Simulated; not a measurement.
Runs of the program on BP. The structure is hexagonal, space group P6_3mc (No. 186). The conventional cell has a = 3.188 Å, b = 3.188 Å, c = 5.290 Å, α = 90.00°, β = 90.00°, γ = 120.00°. P (site symmetry 3m) has 4 B at 1.96 to 1.98 Å as nearest neighbours. B (site symmetry 3m) is surrounded by 4 P at 1.96 to 1.98 Å. Measurements of this composition are mostly on another form, of space group No. 216.

```tsv
task	level	cutoff (eV)	points for each segment of the path	gap on the mesh (eV)	pressure (GPa)	V0 of scaled cells (Å³/atom)	B0 (GPa)
equation of state	PBEsol	420	-	-	-	(a)	170
band structure	r2SCAN	500	14	1.33	(b)	-	-
equation of state	r2SCAN	500	-	-	-	(c)	170
band structure	PBEsol	420	14	1.01	-1.4	-	-
equation of state	LDA	420	-	-	-	11.32	177
```

Alike in all rows: potentials or basis built-in PAW; no spin polarisation; cell as given; k mesh 10 × 10 × 5; smearing fermi-dirac 0.05 eV.

**Question.** Estimate the missing entries.

**Answer.** (a) 11.54; (b) 0.4; (c) 11.67.

Caveats: the cell was scaled at fixed shape and fractional positions, which overstates the stiffness of a crystal with free parameters, most of all of layers and chains (some runs); the k mesh misses the band edges, so the gap on the mesh is wider than the one along the path (some runs); the PAW data sets come from PBE, with cores solved anew for the run's functional, which leaves a small shift of forces and pressure (some runs); the PAW data sets were made with another functional, which shifts forces and pressure a little (some runs).

Runs at the PBE level aren't shown here.

Wall time of the runs with 4 atoms in the input: PBEsol band structure, 5.1 s; LDA equation of state, 11 s; r2SCAN band structure, 12 s; PBEsol equation of state, 14 s; r2SCAN equation of state, 22 s. They ran on one thread of Intel Xeon at 2.3 GHz. The times give a sense of scale, and aren't a controlled comparison. The hosts were shared with other jobs. The program was a development build.
